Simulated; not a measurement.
Stability of a relaxed cell of ZnAg

Atoms and cell were relaxed at zero pressure (0.7 % in volume from the start). The relaxed cell:

```
CELL_PARAMETERS angstrom
3.18305 0.00000 0.00000
0.00000 3.18305 0.00000
0.00000 0.00000 3.18305
ATOMIC_POSITIONS crystal
Ag 0.00000 0.00000 0.00000
Zn 0.50000 0.50000 0.50000
```

Space group Pm-3m (No. 221); conventional cell a = 3.183 Å, b = 3.183 Å, c = 3.183 Å, α = 90.00°, β = 90.00°, γ = 90.00°.

Method: PBE, PAW datasets, plane waves to 420 eV, 11×11×11 Γ-centred mesh, fermi-dirac occupations of width 0.100 eV. Spin: none; no U, no spin-orbit coupling.

Where does it lie against the elements?

-0.047 eV an atom at 0 K against the elements' lowest computed crystals and the free molecules of gases, with no empirical correction.

Does it lie on the convex hull?

Among the phases that we computed and relaxed alike, the lowest mixture with other formulas is 40 % ZnAg3 + 60 % Zn₂Ag (shares of atoms). The cell lies 16 meV an atom below it, too near to call.

The start was: a database entry at a slightly scaled volume.

Caveats: differences under 20 meV an atom lie within the error of meshes and cutoff; no moments were allowed, so a magnetic state may lie lower; the relaxation keeps the start's symmetry, so a distorted cell may lie lower.

Run time: the run behind this (2 atoms in its input) took 16 s (wall time) on 2 threads of Arm Neoverse N1, with a peak memory of 0.34 GiB. The command was `dft run input.yaml --threads 2 --pin off --max-ram 2560MiB --backend cpu --events-out ev --progress --plain --runs-dir out`. The host was shared with other jobs. The program was a development build.
